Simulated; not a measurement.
## Calculated La-139 NMR of the central transition for LaYO₃

Cell: a Materials Project structure (computed, not necessarily an observed phase), taken as it stands.

```
La Y O
1.0
     6.12356    0.00000    0.00000
     0.00000    8.61090    0.00000
     0.00000    0.00000    5.91593
La Y O
4 4 12
Direct
  0.45233 0.25000 0.98415
  0.04767 0.75000 0.48415
  0.95233 0.25000 0.51585
  0.54767 0.75000 0.01585
  0.00000 0.00000 0.00000
  0.50000 0.00000 0.50000
  0.50000 0.50000 0.50000
  0.00000 0.50000 0.00000
  0.19298 0.07092 0.69108
  0.30702 0.92908 0.19108
  0.69298 0.42908 0.80892
  0.80702 0.57092 0.30892
  0.80702 0.92908 0.30892
  0.69298 0.07092 0.80892
  0.30702 0.57092 0.19108
  0.19298 0.42908 0.69108
  0.06273 0.25000 0.13275
  0.43727 0.75000 0.63275
  0.56273 0.25000 0.36725
  0.93727 0.75000 0.86725
```

Atoms are numbered from 1 in the order listed; like atoms form one site, named after its first atom.

Level of theory: DFT, r2SCAN, plane waves and PAW, scalar-relativistic, 500 eV cutoff, Γ-centred 4×3×4 k-points, Fermi–Dirac smearing 0.02 eV.

La-139 has I = 7/2 and Q = 206.0 mb (Pyykkö 2018); at 14.1 T its Larmor frequency is ν₀ = 85.5 MHz (from the bare nuclear moment; shielding lowers the observed one by a per cent or two). Only the quadrupole interaction is simulated: positions count from each site's isotropic chemical shift, and shift anisotropy, dipolar and J coupling are left out.

(1) Simulate the second-order pattern (static powder, Gaussian broadening 60 kHz) of site La (6 O at 2.37–2.81 Å; also 2 O at 3.15 Å).

Results:

(1) The calculation gives C_Q = -82.2 MHz and η = 0.60, so ν_Q = 5.87 MHz and the centre of gravity lies at -2646 ppm (-226 kHz).

| offset (kHz) | height |
| --- | --- |
| -1176.9 | 0 |
| -1118.1 | 3 |
| -1059.4 | 28 |
| -1000.6 | 40 |
| -941.8 | 41 |
| -883.0 | 43 |
| -824.2 | 45 |
| -765.5 | 47 |
| -706.7 | 49 |
| -647.9 | 52 |
| -589.1 | 55 |
| -530.3 | 58 |
| -471.5 | 63 |
| -412.8 | 69 |
| -354.0 | 79 |
| -295.2 | 100 |
| -236.4 | 100 |
| -177.6 | 84 |
| -118.8 | 79 |
| -60.1 | 77 |
| -1.3 | 77 |
| 57.5 | 73 |
| 116.3 | 72 |
| 175.1 | 96 |
| 233.9 | 97 |
| 292.6 | 53 |
| 351.4 | 43 |
| 410.2 | 39 |
| 469.0 | 36 |
| 527.8 | 25 |
| 586.6 | 3 |
| 645.3 | 0 |

Without spin–orbit coupling (the program notes it for La) the gradients can shift by some per cent, and by up to a factor of two, as the program warns.

Time and hardware: the run behind this (20 atoms in its input) needed 1.8 min of wall time on one thread of Intel Xeon Platinum 8488C (Sapphire Rapids). The command was `dft run input.yaml --threads 1 --pin off --max-ram 2560MiB --backend cpu --events-out ev --progress --plain --runs-dir out`. The host was shared with other jobs. The program was a development build.
